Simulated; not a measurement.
A relaxation computed with an electronic-structure code, from input to last step.

```yaml
crystal:
  lattice:
    - [-3.1576605244, 3.1576605244, 4.8853237151]
    - [3.1576605244, -3.1576605244, 4.8853237151]
    - [3.1576605244, 3.1576605244, -4.8853237151]
  atoms:
    - { symbol: Ge, position: [0.75, 0.25, 0.5] }
    - { symbol: Ge, position: [0.0, 0.0, 0.0] }
    - { symbol: Se, position: [0.6529242005, 0.625, 0.5279242005] }
    - { symbol: Se, position: [0.375, 0.9029242005, 0.0279242005] }
    - { symbol: Se, position: [0.875, 0.3470757995, 0.9720757995] }
    - { symbol: Se, position: [0.0970757995, 0.125, 0.4720757995] }
basis:
  ecutwfc: 420
kpoints:
  mp_grid: { grid: [6, 6, 6] }
hamiltonian:
  xc: pbe
scf:
  occupations: { method: gaussian, width: 0.02 }
output:
  forces: true
  stress: true
  eigenvalues: true
  write_density: true
  write_potential: true
  elf: true
  volumetric_format: npy
relax:
  adjacent_minimum: "off"
  f_tol: 0.01
  max_steps: 30
  cell: { stress_tol: 0.1, fix: [volume] }
```

```bash
dft run input.yaml --threads 1 --pin off --max-ram 2560MiB --backend cpu --events-out ev --progress --plain --runs-dir out
```

Computed with DFT PBE, scalar-relativistic, plane waves, PAW.

The volume is held at 1.1 times that of the relaxed cell.

Of 5 frames 4 are shown, positions in Å and forces in eV/Å; the SCF threshold varies from step to step. Steps run on the plane waves of an earlier cell, with a Pulay correction in the pressure. The basis is chosen afresh for the last frame, the zero of the energies, and at times for earlier ones too; energy and pressure step there, also at an unchanged geometry.

```xyz
6
Lattice="-3.1577 3.1577 4.8853 3.1577 -3.1577 4.8853 3.1577 3.1577 -4.8853" Properties=species:S:1:pos:R:3:forces:R:3 pbc="T T T" step=1 free_energy_over_end_meV_per_atom=4.40 pressure_GPa=-2.15
Ge    0.0000    3.1577    2.4427    0.0000    0.0000    0.0000
Ge    0.0000    0.0000    0.0000    0.0000    0.0000    0.0000
Se    1.5788    1.7552    3.6640    0.0000    0.2893    0.0000
Se    1.7552   -1.5788    6.1067    0.2893    0.0000    0.0000
Se    1.4025    4.7365    1.2213   -0.2893    0.0000    0.0000
Se    1.5788    1.4025   -1.2213    0.0000   -0.2893    0.0000
6
Lattice="-3.1596 3.1596 4.8794 3.1596 -3.1596 4.8794 3.1596 3.1596 -4.8794" Properties=species:S:1:pos:R:3:forces:R:3 pbc="T T T" step=2 free_energy_over_end_meV_per_atom=0.26 pressure_GPa=-0.98
Ge    0.0000    3.1596    2.4397    0.0000    0.0000    0.0000
Ge    0.0000    0.0000    0.0000    0.0000    0.0000    0.0000
Se    1.5798    1.8038    3.6595    0.0000   -0.0296    0.0000
Se    1.8038   -1.5798    6.0992   -0.0296    0.0000    0.0000
Se    1.3558    4.7394    1.2198    0.0296    0.0000    0.0000
Se    1.5798    1.3558   -1.2198    0.0000    0.0296    0.0000
6
Lattice="-3.1649 3.1649 4.8629 3.1649 -3.1649 4.8629 3.1649 3.1649 -4.8629" Properties=species:S:1:pos:R:3:forces:R:3 pbc="T T T" step=3 free_energy_over_end_meV_per_atom=0.10 pressure_GPa=-1.07
Ge    0.0000    3.1649    2.4314    0.0000    0.0000    0.0000
Ge    0.0000    0.0000    0.0000    0.0000    0.0000    0.0000
Se    1.5825    1.8051    3.6472    0.0000   -0.0007    0.0000
Se    1.8051   -1.5825    6.0786   -0.0007    0.0000    0.0000
Se    1.3598    4.7474    1.2157    0.0007    0.0000    0.0000
Se    1.5825    1.3598   -1.2157    0.0000    0.0007    0.0000
6
Lattice="-3.1749 3.1749 4.8324 3.1749 -3.1749 4.8324 3.1749 3.1749 -4.8324" Properties=species:S:1:pos:R:3:forces:R:3 pbc="T T T" step=5 free_energy_over_end_meV_per_atom=0.00 pressure_GPa=-1.08
Ge    0.0000    3.1749    2.4162    0.0000    0.0000    0.0000
Ge    0.0000    0.0000    0.0000    0.0000    0.0000    0.0000
Se    1.5875    1.8137    3.6243    0.0000    0.0094    0.0000
Se    1.8137   -1.5875    6.0405    0.0094    0.0000    0.0000
Se    1.3612    4.7624    1.2081   -0.0094    0.0000    0.0000
Se    1.5875    1.3612   -1.2081    0.0000   -0.0094    0.0000
```

The run took 69 s on 1 thread of Intel(R) Xeon(R) 6975P-C (Granite Rapids), on a shared host, peak memory 0.61 GiB.